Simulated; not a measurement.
# EuZn2P2 (P-3m1): notebook

The runs below take EuZn2P2 through relaxation of cell and atoms, with RPBE, revPBE, RPBE+D4, BLYP+D3(BJ), LDA.

Everything below comes from runs of the program. Logs are shortened: lines on timing, memory, paths and dates and some standing lists are left out, and cuts for length are marked.

### Step 1. Starting point

The structure is trigonal, space group P-3m1 (No. 164). The conventional cell has a = 4.064 Å, b = 4.064 Å, c = 6.911 Å, α = 90.00°, β = 90.00°, γ = 120.00°. Eu (site symmetry -3m) has 6 P at 3.00 Å as nearest neighbours. Zn (site symmetry 3m) is surrounded by 4 P at 2.44 to 2.51 Å. Around P (site symmetry 3m) lie 4 Zn at 2.44 to 2.51 Å.

The cell is a database's computed one.

### Step 2. Relaxation of cell and atoms, RPBE, collinear spin, ferromagnetic start

Contents of input.yaml:

```yaml
crystal:
  lattice:
    - [4.0641881185, 0.0, 0.0]
    - [-2.0320940593, 3.5196901564, 0.0]
    - [0.0, 0.0, 6.91072704]
  atoms:
    - { symbol: Eu, position: [0.0, 0.0, 0.0], spin: 7.0 }
    - { symbol: Zn, position: [0.3333333333, 0.6666666667, 0.63405857] }
    - { symbol: Zn, position: [0.6666666667, 0.3333333333, 0.36594143] }
    - { symbol: P, position: [0.3333333333, 0.6666666667, 0.27023382] }
    - { symbol: P, position: [0.6666666667, 0.3333333333, 0.72976618] }
hamiltonian:
  xc: rpbe
  pseudopotentials: { kind: paw }
magnetization:
  spin_polarized: true
kpoints:
  mp_grid: { grid: [8, 8, 4] }
scf:
  occupations: { method: fermi_dirac, width: 0.05 }
output:
  forces: true
  stress: true
relax:
  f_tol: 0.01
  max_steps: 40
  cell: { stress_tol: 0.05 }
```

Potentials or basis: built-in PAW.

Run with:

```bash
$ dft run input.yaml --threads 2 --pin off --max-ram 5632MiB --backend cpu --events-out ev --progress --plain --runs-dir out
```

Output:

```text
Warning: RAYON_NUM_THREADS=2 ignored (pool sized by the plan → 2); use --threads N
Engine: dft, x86_64-unknown-linux-gnu
Pseudopotentials: kind: paw
Pseudopotential: Eu, paw, valence charge 17, recommended cutoff 420 eV (normal), Eu.paw
Pseudopotential: Zn, paw, valence charge 12, recommended cutoff 420 eV (normal), Zn.paw
Pseudopotential: P, paw, valence charge 5, recommended cutoff 420 eV (normal), P.paw
Functional definition: RPBE
  parameter kappa = 0.804
  parameter beta = 0.06672455060314922
  exchange = rpbe_x(kappa = kappa, mu = beta*pi^2/3)
  correlation = pbe_c(beta = beta)
Crystal: 5 atoms, lattice volume = 98.856 Å³
Basis set: ecut = 420 eV, 1955 PW (Γ), exchange–correlation on 60×60×96 points (8 copies of the dense FFT grid, shifted against one another)
Bands: 35, of which v1, the nominal top of the filled ones, is band 26 counted from 1 (25 counted from 0)
Symmetry: 12 space group operations
Space group: P-3m1 (ITA 164), of the structure as read, at distance tolerance 4.6e-5 Å
Magnetic group: BNS 164.85 (UNI 1315), of the structure as read, at distance tolerance 4.6e-5 Å
k-points: 35 of 256
Non-local potential: Eu, projectors of the file, l = 0: 3, l = 1: 2, l = 2: 2, l = 3: 3
Non-local potential: Zn, projectors of the file, l = 0: 2, l = 1: 2, l = 2: 3, l = 3: 1
Non-local potential: P, projectors of the file, l = 0: 2, l = 1: 2, l = 2: 2
PAW form: soft (Blöchl's): semilocal exchange-correlation on the pseudo side does not see the compensation charge
PAW frozen core: Eu, regenerated for the run's functional, and the local potential with it (the file was generated under x = pbe(κ = 0.804, μ = 0.2195149727645171), c = pbe(β = 0.06672455060314922))
PAW frozen core: Zn, regenerated for the run's functional, and the local potential with it (the file was generated under x = pbe(κ = 0.804, μ = 0.2195149727645171), c = pbe(β = 0.06672455060314922))
PAW frozen core: P, regenerated for the run's functional, and the local potential with it (the file was generated under x = pbe(κ = 0.804, μ = 0.2195149727645171), c = pbe(β = 0.06672455060314922))
PAW one-centre angular grid: Eu, 590 points (default); XC on 64 Gauss nodes
PAW one-centre angular grid: Zn, 590 points (default); XC on 64 Gauss nodes
PAW one-centre angular grid: P, 110 points (default); XC on 64 Gauss nodes
Initial density: superposition of atomic densities (chi_scale 0.1, normalization cell)
Starting moments: Σ|m| = 7 μB on 1 of 5 sites
Initial wavefunctions: pseudopotential atomic-orbital guess
Functional: x = rpbe, c = pbe(β = 0.06672455060314922)
SCF iter   1: F=—  HF=-16948.026233 eV  |F-HF|=—  |Δ(HF+E_count)|=         —  Δρ=3.65e-2 (↑3.65e-2 ↓2.86e-2)  dr2=6.02e0  dr2_m=3.58e-1  M=6.957 μB ∫|m|=7.076 μB  β_m=0.30  ethr=3.10e-3  ⟨swp⟩=7.2  Hψ=11730  notcnv=0
Mixer restart at iter 1: flushing history
preconditioner: auto → Kerker (q_TF=auto, 2.443 Å⁻¹)  [metal: Δε(μ)=0.027 eV  Ē_g=9.920 eV  σ=0.050 eV  W_gap=0.13  n_scr=22 (ndim 8)  ℏωp=26.1 eV  f_vac=0.000  D(μ)=3.67/eV (n_scr^D=34)]
spin=Collinear: Kerker preconditioning applied to the charge; magnetization (m = ρ↑ − ρ↓) channel mixes plain (no charge-response kernel on spin).
SCF iter   2: F=—  HF=-16947.656435 eV  |F-HF|=—  |Δ(HF+E_count)|=   3.70e-1  Δρ=2.29e-2 (↑2.29e-2 ↓1.81e-2)  dr2=2.78e0  dr2_m=1.56e-1  M=6.951 μB ∫|m|=7.076 μB  β_m=0.46  ethr=3.10e-3  ⟨swp⟩=2.8  Hψ=5243  notcnv=0  defer=89
SCF iter   3: F=—  HF=-16947.590115 eV  |F-HF|=—  |Δ(HF+E_count)|=   6.63e-2  Δρ=1.34e-2 (↑1.34e-2 ↓9.14e-3)  dr2=1.02e0  dr2_m=3.76e-2  M=6.982 μB ∫|m|=7.127 μB  β_m=0.49  ethr=3.10e-3  ⟨swp⟩=3.8  Hψ=5223  notcnv=0  defer=94
SCF iter   4: F=—  HF=-16947.644657 eV  |F-HF|=—  |Δ(HF+E_count)|=   5.45e-2  Δρ=5.74e-3 (↑5.74e-3 ↓3.29e-3)  dr2=1.60e-1  dr2_m=3.79e-3  M=6.997 μB ∫|m|=7.162 μB  β_m=0.71  ethr=2.00e-3  ⟨swp⟩=3.8  Hψ=5064  notcnv=0  defer=103
SCF iter   5: F=—  HF=-16947.694605 eV  |F-HF|=—  |Δ(HF+E_count)|=   4.99e-2  Δρ=2.99e-3 (↑2.99e-3 ↓1.78e-3)  dr2=1.93e-2  dr2_m=2.53e-3  M=6.999 μB ∫|m|=7.156 μB  β_m=0.66  ethr=3.13e-4  ⟨swp⟩=3.9  Hψ=6039  notcnv=0  defer=140
SCF iter   6: F=—  HF=-16947.683186 eV  |F-HF|=—  |Δ(HF+E_count)|=   1.14e-2  Δρ=1.00e-3 (↑1.00e-3 ↓9.24e-4)  dr2=7.77e-3  dr2_m=3.81e-5  M=6.999 μB ∫|m|=7.153 μB  β_m=0.83  ethr=3.79e-5  ⟨swp⟩=3.4  Hψ=5092  notcnv=0  defer=144
SCF iter   7: F=—  HF=-16947.684257 eV  |F-HF|=—  |Δ(HF+E_count)|=   1.07e-3  Δρ=1.11e-3 (↑1.11e-3 ↓5.79e-4)  dr2=1.99e-3  dr2_m=1.55e-4  M=6.998 μB ∫|m|=7.143 μB  β_m=0.91  ethr=1.52e-5  ⟨swp⟩=2.4  Hψ=4700  notcnv=0  defer=144
SCF iter   8: F=—  HF=-16947.685389 eV  |F-HF|=—  |Δ(HF+E_count)|=   1.13e-3  Δρ=2.52e-4 (↑2.52e-4 ↓1.65e-4)  dr2=2.63e-4  dr2_m=8.69e-6  M=6.998 μB ∫|m|=7.143 μB  β_m=0.96  ethr=3.90e-6  ⟨swp⟩=2.0  Hψ=4548  notcnv=0  defer=144
SCF iter   9: F=—  HF=-16947.685678 eV  |F-HF|=—  |Δ(HF+E_count)|=   2.89e-4  Δρ=1.55e-4 (↑1.55e-4 ↓9.88e-5)  dr2=7.55e-5  dr2_m=2.71e-6  M=6.998 μB ∫|m|=7.143 μB  β_m=0.98  ethr=5.16e-7  ⟨swp⟩=2.0  Hψ=3962  notcnv=0  defer=144
SCF iter  10: F=—  HF=-16947.689809 eV  |F-HF|=—  |Δ(HF+E_count)|=   4.13e-3  Δρ=4.78e-5 (↑4.78e-5 ↓2.91e-5)  dr2=5.47e-6  dr2_m=2.46e-7  M=6.998 μB ∫|m|=7.144 μB  β_m=0.99  ethr=1.48e-7  ⟨swp⟩=2.0  Hψ=4314  notcnv=0  defer=144
SCF iter  11: F=—  HF=-16947.689813 eV  |F-HF|=—  |Δ(HF+E_count)|=   3.88e-6  Δρ=1.09e-5 (↑1.09e-5 ↓9.98e-6)  dr2=8.21e-7  dr2_m=5.08e-9  M=6.998 μB ∫|m|=7.144 μB  β_m=0.99  ethr=1.07e-8  ⟨swp⟩=2.0  Hψ=3918  notcnv=0  defer=144
SCF iter  12: F=—  HF=-16947.689814 eV  |F-HF|=—  |Δ(HF+E_count)|=   7.25e-7  Δρ=4.24e-6 (↑4.24e-6 ↓3.13e-6)  dr2=6.55e-8  dr2_m=2.09e-9  M=6.998 μB ∫|m|=7.144 μB  β_m=1.00  ethr=1.61e-9  ⟨swp⟩=2.0  Hψ=4208  notcnv=0  defer=144
SCF iter  13: F=-16947.689814 eV  HF=-16947.689814 eV  |F-HF|=2.80e-10  |Δ(HF+E_count)|=   5.56e-8  Δρ=2.23e-6 (↑2.23e-6 ↓1.59e-6)  dr2=1.70e-8  dr2_m=6.15e-10  M=6.998 μB ∫|m|=7.143 μB  ethr=1.28e-10  ⟨swp⟩=3.0  Hψ=9620  notcnv=0
[... 67 lines left out ...]
Initial wavefunctions: pseudopotential atomic-orbital guess (no wavefunctions were taken with the density)
iter 1 solved again at ethr=3.75e-7 eV; its pass at ethr=3.10e-3 eV (dr2=1.92e-4 eV) is discarded
SCF iter   1: F=—  HF=-16947.730685 eV  |F-HF|=—  |Δ(HF+E_count)|=         —  Δρ=1.93e-4 (↑1.93e-4 ↓1.89e-4)  dr2=6.24e-6  dr2_m=6.55e-7  M=6.992 μB ∫|m|=7.133 μB  β_m=0.65  ethr=3.75e-7  ⟨swp⟩=4.1  Hψ=18853  notcnv=0
preconditioner: auto → Kerker (q_TF=auto, 2.426 Å⁻¹)  [metal: Δε(μ)=0.023 eV  Ē_g=10.480 eV  σ=0.050 eV  W_gap=0.11  n_scr=22 (ndim 8)  ℏωp=25.6 eV  f_vac=0.014  D(μ)=1.44/eV (n_scr^D=2)]
spin=Collinear: Kerker preconditioning applied to the charge; magnetization (m = ρ↑ − ρ↓) channel mixes plain (no charge-response kernel on spin).
SCF iter   2: F=—  HF=-16947.733197 eV  |F-HF|=—  |Δ(HF+E_count)|=   2.51e-3  Δρ=9.09e-5 (↑9.09e-5 ↓8.73e-5)  dr2=8.22e-6  dr2_m=1.56e-7  M=6.992 μB ∫|m|=7.133 μB  β_m=0.53  ethr=1.22e-8  ⟨swp⟩=2.0  Hψ=4155  notcnv=0
SCF iter   3: F=—  HF=-16947.733476 eV  |F-HF|=—  |Δ(HF+E_count)|=   2.79e-4  Δρ=3.39e-5 (↑3.39e-5 ↓3.34e-5)  dr2=2.41e-7  dr2_m=1.17e-8  M=6.992 μB ∫|m|=7.133 μB  β_m=0.53  ethr=1.22e-8  ⟨swp⟩=2.1  Hψ=3582  notcnv=0
SCF iter   4: F=—  HF=-16947.733563 eV  |F-HF|=—  |Δ(HF+E_count)|=   8.70e-5  Δρ=4.43e-6 (↑4.43e-6 ↓4.17e-6)  dr2=3.82e-8  dr2_m=3.31e-9  M=6.992 μB ∫|m|=7.133 μB  β_m=0.69  ethr=4.72e-10  ⟨swp⟩=2.0  Hψ=4255  notcnv=0
SCF iter   5: F=—  HF=-16947.733564 eV  |F-HF|=—  |Δ(HF+E_count)|=   4.80e-7  Δρ=2.64e-6 (↑2.64e-6 ↓1.67e-6)  dr2=8.31e-9  dr2_m=1.31e-9  M=6.992 μB ∫|m|=7.133 μB  β_m=0.85  ethr=7.49e-11  ⟨swp⟩=2.0  Hψ=4240  notcnv=0
SCF iter   6: F=—  HF=-16947.733564 eV  |F-HF|=—  |Δ(HF+E_count)|=   4.39e-8  Δρ=1.93e-6 (↑1.93e-6 ↓8.52e-7)  dr2=8.47e-9  dr2_m=5.80e-10  M=6.992 μB ∫|m|=7.133 μB  β_m=0.92  ethr=1.63e-11  ⟨swp⟩=2.0  Hψ=4186  notcnv=0
SCF iter   7: F=—  HF=-16947.733564 eV  |F-HF|=—  |Δ(HF+E_count)|=   5.23e-8  Δρ=6.26e-7 (↑6.26e-7 ↓3.73e-7)  dr2=3.46e-9  dr2_m=2.90e-11  M=6.992 μB ∫|m|=7.133 μB  β_m=0.96  ethr=1.63e-11  ⟨swp⟩=2.0  Hψ=3819  notcnv=0
SCF iter   8: F=—  HF=-16947.733595 eV  |F-HF|=—  |Δ(HF+E_count)|=   3.11e-5  Δρ=1.37e-6 (↑1.37e-6 ↓3.60e-7)  dr2=4.21e-9  dr2_m=3.82e-10  M=6.992 μB ∫|m|=7.133 μB  β_m=0.96  ethr=6.79e-12  ⟨swp⟩=2.9  Hψ=4586  notcnv=0
SCF iter   9: F=—  HF=-16947.733595 eV  |F-HF|=—  |Δ(HF+E_count)|=   2.55e-9  Δρ=2.92e-7 (↑2.92e-7 ↓2.70e-7)  dr2=6.92e-10  dr2_m=1.38e-12  M=6.992 μB ∫|m|=7.133 μB  β_m=0.98  ethr=6.79e-12  ⟨swp⟩=2.0  Hψ=4244  notcnv=0
SCF iter  10: F=—  HF=-16947.733595 eV  |F-HF|=—  |Δ(HF+E_count)|=  7.71e-10  Δρ=1.54e-7 (↑1.54e-7 ↓1.05e-7)  dr2=1.22e-10  dr2_m=3.41e-12  M=6.992 μB ∫|m|=7.133 μB  β_m=0.99  ethr=1.36e-12  ⟨swp⟩=2.0  Hψ=3968  notcnv=0
SCF iter  11: F=—  HF=-16947.733595 eV  |F-HF|=—  |Δ(HF+E_count)|=  1.67e-10  Δρ=1.63e-7 (↑1.63e-7 ↓4.87e-8)  dr2=3.26e-11  dr2_m=6.03e-12  M=6.992 μB ∫|m|=7.133 μB  β_m=1.00  ethr=1.00e-12  ⟨swp⟩=2.0  Hψ=4166  notcnv=0
SCF iter  12: F=—  HF=-16947.733595 eV  |F-HF|=—  |Δ(HF+E_count)|=  3.27e-11  Δρ=6.88e-8 (↑6.88e-8 ↓3.33e-8)  dr2=7.58e-12  dr2_m=7.42e-13  M=6.992 μB ∫|m|=7.133 μB  β_m=0.81  ethr=1.00e-12  ⟨swp⟩=1.6  Hψ=2696  notcnv=0
SCF iter  13: F=-16947.733595 eV  HF=-16947.733595 eV  |F-HF|=7.28e-12  |Δ(HF+E_count)|=  1.09e-11  Δρ=1.00e-7 (↑1.00e-7 ↓7.65e-9)  dr2=1.06e-11  dr2_m=2.32e-12  M=6.992 μB ∫|m|=7.133 μB  ethr=1.00e-12  ⟨swp⟩=3.0  Hψ=8312  notcnv=0
SCF 6 converged in 13 iterations: F = -16947.733595 eV  dr2 = 1.06e-11
relax step   6: F+E_penalty+E_count = -16947.73359485 eV  Δ(F+E_penalty+E_count) = -2.332e-3 eV  max|allowed force component| = 6.895e-4 eV/Å  Δτ_max = 0.0000 Å  P = +0.005 GPa  Ω = 103.122 Å³  stress off target by 1.40e-2 GPa  SCF on the basis re-selected at this cell (its energy is not comparable with the rows above)  (13 SCF iters)
basis re-selected at this cell: Δ(F+E_penalty+E_count) = -2.332e-3 eV, ΔP = +0.001 GPa vs the last step (what re-selecting the basis moved, of the pressure what is left beyond the Pulay correction that the steps carried, after the strain that the cell walked since its last selection, with what the two solves' SCF thresholds leave and, on support functions, any second-order correction that the steps lacked; it is no measure of the basis error at this ecutwfc). This SCF's stress stands 1.40e-2 GPa from its target on what of the cell is left free (relax.cell.stress_tol is 5.00e-2 GPa) and its largest allowed force component is 6.90e-4 eV/Å (relax.f_tol is 1.00e-2 eV/Å): within both
SCF converged after 13 iterations
Magnetization: 6.9923 μB (28.9961 up, 22.0039 down)
Absolute magnetization: 7.1368 μB (∫|ρ↑−ρ↓|, with the PAW one-centre terms)
Spin contamination: 0.0208 ħ² per cell (⟨S²⟩ above its minimum at these occupations)
Per-site moments (μB) at R_I (Å): [(6.749651646321223, 1.2495009754796458), (0.003966220622073564, 1.0244773199302801), (0.003966220622073643, 1.0244773199302801), (-0.02508327174903315, 1.0244773199302801), (-0.02508327174903297, 1.0244773199302801)]
Free energy (F): -16947.733595 eV
Harris-Foulkes:  -16947.733595 eV  (|F-HF|=7.28e-12)
Internal energy: -16947.718431 eV  (E = F + TS)
E sigma→0 (E₀):  -16947.726013 eV
Entropy (-TS):   -0.015164 eV (-3.033 meV/atom)
Fermi energy:    10.049711 eV
--- Per-component energies (eV) ---
  E_band       = 77.694135
  E_kinetic    = 755.241888
  E_local      = -5710.091933  (includes V_loc(G=0)·N_el)
  E_nonlocal   = 1760.068578
  E_hartree    = 2362.407533
  E_xc         = -578.096768
  E_vxc        = -430.076661  (∫ρ·V_xc dr)
  E_paw        = -11205.386533  (= ΣΔE_a)
  E_vpaw       = -1022.261924  (= ΣTr[D̂ρ^β])
  E_aug_tail   = -0.000722  (compensation charges beyond the density's cutoff)
  E_ewald      = -4331.522707
  E_core_change = -0.337766  (= ΣΔE_core)
  E_smearing   = -0.015164  (= −TS)
  E_closure    = 0.000000  (closes the sum)
  Σ components = -16947.733595   (vs F -16947.733595, Δ=0.00e0)
--- Forces (eV/Å), atoms counted from 1 ---
  atom   1  Eu     0.00000000     0.00000000     0.00000000
  atom   2  Zn    -0.00000000    -0.00000000     0.00068953
  atom   3  Zn     0.00000000     0.00000000    -0.00068953
  atom   4  P     -0.00000000    -0.00000000    -0.00045407
  atom   5  P      0.00000000     0.00000000     0.00045407
  max |Σ_I F_I| component: 3.70e-17 eV/Å
--- Stress (GPa, compression-positive) ---
        0.000474       0.000000       0.000000
        0.000000       0.000474       0.000000
        0.000000       0.000000       0.013964
  P = ⅓ Tr σ = 0.0050 GPa (0.050 kbar)
--- Relaxed structure (5 steps of the walk, 5 accepted, 1 SCFs on fresh bases) ---
  F+E_penalty+E_count = -16947.73359485 eV   max|allowed force component| = 6.895e-4 eV/Å   (the final SCF, on the basis selected at the relaxed cell)
  cell:  # Å, volume = 103.1218 Å³
    - [4.1362554775962685, 2.937947499817171e-11, -5.007919233887229e-19]
    - [-2.0681277388235775, 3.5821023201262157, -1.3681889788438897e-18]
    - [-8.51544314723251e-19, -3.1780066477807687e-18, 6.959933664185267]
  atoms:
    - { symbol: Eu, position: [8.311047094407402e-35, 1.413567331700556e-35, -1.2550947721824778e-20] }
    - { symbol: Zn, position: [0.3333333333333332, 0.6666666666666666, 0.6342482138720984] }
    - { symbol: Zn, position: [0.6666666666666665, 0.3333333333333333, 0.3657517861279013] }
    - { symbol: P, position: [0.3333333333333332, 0.6666666666666666, 0.26774310461896983] }
    - { symbol: P, position: [0.6666666666666665, 0.3333333333333333, 0.73225689538103] }
```

It took 96 s on 2 threads of Intel Xeon at 2.50GHz (Skylake/Cascade Lake), shared host; peak memory 0.58 GiB.

What came out:

* Free energy: -16947.7336 eV
* Relaxed volume: 20.62 Å³/atom
* Relaxed cell: a = 4.136 Å, b = 4.136 Å, c = 6.960 Å, α = 90.00°, β = 90.00°, γ = 120.00°
* Space group after relaxing (to 0.05 Å): P-3m1 (No. 164)
* Energy gained by relaxing: 8.8 meV/atom
* Ionic steps: 6
* Pressure after relaxing: 0.0 GPa
* Net moment: 6.99 μB per cell
* Absolute moment: 7.14 μB per cell
* Site moments: Eu +6.75; Zn +0.00; P -0.03 μB

Step by step:
| step | energy change (eV) | largest force (eV/Å) | volume (Å³) |
| --- | --- | --- | --- |
| 1 | 0.0000 | 0.2397 | 98.86 |
| 2 | -0.0363 | 0.1670 | 102.30 |
| 3 | -0.0411 | 0.0388 | 102.95 |
| 4 | -0.0413 | 0.0176 | 103.14 |
| 5 | -0.0414 | 0.0010 | 103.12 |
| 6 | -0.0438 | 0.0007 | 103.12 |

Final structure:
```yaml
crystal:
  lattice:
    - [4.13626, 0.00000, 0.00000]
    - [-2.06813, 3.58210, 0.00000]
    - [0.00000, 0.00000, 6.95993]
  atoms:
    - { symbol: Eu, position: [0.00000, 0.00000, 0.00000] }
    - { symbol: Zn, position: [0.33333, 0.66667, 0.63425] }
    - { symbol: Zn, position: [0.66667, 0.33333, 0.36575] }
    - { symbol: P, position: [0.33333, 0.66667, 0.26774] }
    - { symbol: P, position: [0.66667, 0.33333, 0.73226] }
```

Caveat: the plane-wave basis is chosen anew once the cell has moved, so the energies of steps on either side of that aren't comparable; spin-orbit coupling is left out, which moves the levels of the heavy elements; a cell with one magnetic atom can't hold antiferromagnetic order, which such compounds often take; without U or exact exchange the f levels are misplaced, which can close gaps and shift moments and volumes; the PAW data sets come from PBE, with cores solved anew for the run's functional, which leaves a small shift of forces and pressure. The state reached can hang on the start; a lower one may exist.

### Step 3. Relaxation of cell and atoms, revPBE, collinear spin, ferromagnetic start

input.yaml: that of step 2 with these lines changed.

```diff
@@ -12,3 +12,3 @@
 hamiltonian:
-  xc: rpbe
+  xc: revpbe
   pseudopotentials: { kind: paw }
@@ -23,2 +23,6 @@
   stress: true
+  write_density: true
+  write_potential: true
+  elf: true
+  volumetric_format: npy
 relax:
```

Potentials or basis: built-in PAW.

Run with:

```bash
$ dft run input.yaml --threads 2 --pin off --max-ram 5632MiB --backend cpu --events-out ev --progress --plain --runs-dir out
```

Wall time 1.7 min (2 threads of Intel Xeon at 2.50GHz (Skylake/Cascade Lake), shared host); peak memory 0.59 GiB.

The run converged. Its results:

- Free energy: -16939.6812 eV
- Relaxed volume: 20.41 Å³/atom
- Relaxed cell: a = 4.123 Å, b = 4.123 Å, c = 6.932 Å, α = 90.00°, β = 90.00°, γ = 120.00°
- Space group after relaxing (to 0.05 Å): P-3m1 (No. 164)
- Energy gained by relaxing: 5.6 meV/atom
- Ionic steps: 6
- Pressure after relaxing: 0.0 GPa
- Band gap on the k mesh: none (metal or under the smearing width)
- Net moment: 6.99 μB per cell
- Absolute moment: 7.13 μB per cell
- Site moments: Eu +6.74; Zn +0.00; P -0.02 μB

Step by step:
```tsv
step	energy change (eV)	largest force (eV/Å)	volume (Å³)
1	0.0000	0.2293	98.86
2	-0.0235	0.1198	101.26
3	-0.0264	0.0297	101.87
4	-0.0265	0.0123	102.08
5	-0.0266	0.0009	102.03
6	-0.0282	0.0007	102.03
```

Final structure:
```xyz
5
Lattice="4.1227 0.0000 0.0000 -2.0613 3.5704 0.0000 0.0000 0.0000 6.9318" Properties=species:S:1:pos:R:3 pbc="T T T"
Eu    0.0000    0.0000    0.0000
Zn    0.0000    2.3802    4.3983
Zn    2.0613    1.1901    2.5335
P     0.0000    2.3802    1.8539
P     2.0613    1.1901    5.0779
```

Levels at points of the mesh, in eV from the Fermi level:
Spin up:
| k point | band 27 | band 28 | band 29 | band 30 | band 31 | band 32 |
| --- | --- | --- | --- | --- | --- | --- |
| (0.00, 0.00, 0.00) | -0.12 | 0.15 | 0.15 | 0.56 | 0.60 | 1.13 |
| (0.00, 0.00, -0.50) | -0.25 | -0.11 | -0.11 | -0.04 | 1.50 | 1.63 |
| (0.00, -0.50, 0.00) | -0.31 | -0.25 | -0.20 | -0.20 | 2.10 | 2.43 |
| (0.00, -0.50, -0.50) | -0.30 | -0.18 | -0.11 | -0.11 | 1.26 | 1.69 |
Spin down:
```tsv
k point	band 19	band 20	band 21	band 22	band 23	band 24	band 25	band 26
(0.00, 0.00, 0.00)	-2.15	-0.86	-0.86	-0.84	0.07	0.94	1.60	2.17
(0.00, 0.00, -0.50)	-1.66	-1.66	-1.60	-1.60	0.11	1.39	2.18	2.18
(0.00, -0.50, 0.00)	-3.18	-3.00	-2.88	-2.28	0.13	2.44	2.46	3.72
(0.00, -0.50, -0.50)	-3.39	-3.34	-1.77	-1.64	0.43	1.13	1.99	2.40
```

Caveat: the plane-wave basis is chosen anew once the cell has moved, so the energies of steps on either side of that aren't comparable; spin-orbit coupling is left out, which moves the levels of the heavy elements; a cell with one magnetic atom can't hold antiferromagnetic order, which such compounds often take; without U or exact exchange the f levels are misplaced, which can close gaps and shift moments and volumes; the PAW data sets come from PBE, with cores solved anew for the run's functional, which leaves a small shift of forces and pressure. The state reached can hang on the start; a lower one may exist.

[end of part 1 of 2]
